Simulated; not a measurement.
**Mo₂N: Electric field gradients**

The cell is an entry of the Crystallography Open Database (COD), taken as it stands.

Space group I4_1/amd:1 (No. 141); a = 4.2000, c = 8.0000 Å.

```
site  Wyckoff  site symmetry       x       y       z
  Mo       8e           2mm.  0.0000  0.0000  0.2580
   N       4a           -4m2  0.0000  0.0000  0.0000
```

One atom of each set is listed; the run and its k-mesh use a cell of 6 atoms with edges of 4.98, 4.98, 4.98 Å.

Computed with an electronic-structure code: DFT, PBE, plane waves and PAW, scalar-relativistic, 420 eV cutoff, Γ-centred 15×15×15 k-points, Fermi–Dirac smearing 0.02 eV.

V_zz is the principal component of the electric field gradient with the largest magnitude, η = (V_xx − V_yy)/V_zz and C_Q = eQV_zz/h.

⁹⁷Mo: I = 5/2, Q = 255.0 mb; N-14: I = 1, Q = 20.44 mb. Quadrupole moments are those of Pyykkö's year-2017 table.

Task: What field gradients does the calculation give at each kind of site?

Result: 

```json
{"site": "Mo", "atoms": "4", "first shell": "3 N at 2.06–2.10 Å", "V_zz (10²¹ V/m²)": "-3.95", "η": "0.01", "C_Q (MHz)": "-24.3"}
{"site": "N", "atoms": "2", "first shell": "6 Mo at 2.06–2.10 Å", "V_zz (10²¹ V/m²)": "1.08", "η": "0.00", "C_Q (MHz)": "0.532"}
```

An axis of threefold or higher order runs through N, so V_zz lies along it and η is zero. At Mo V_zz stands upright on the plane through its three neighbours (within 1°).

At this cell the PBE pressure is 11 GPa, so with PBE the cell would grow if it were relaxed. The entry's cell may itself be off. The largest force is 0.4 eV/Å, so the atoms aren't at the calculated equilibrium and relaxing them would move these values. With no gap above 0.1 eV, as in a metal, the gradients can converge slowly in k. Without spin–orbit coupling (the program notes it for Mo) the gradients can shift by some per cent, and by up to a factor of two, as the program warns.

Hardware: 1 thread of Intel Xeon 6975P-C (Granite Rapids) (x86_64; 16 cores open to the job, memory cap 3.0 GiB, no GPU), a shared host with a load of 0.6 a core. Wall time 28 s, CPU time 28 s, peak memory 0.8 GiB.
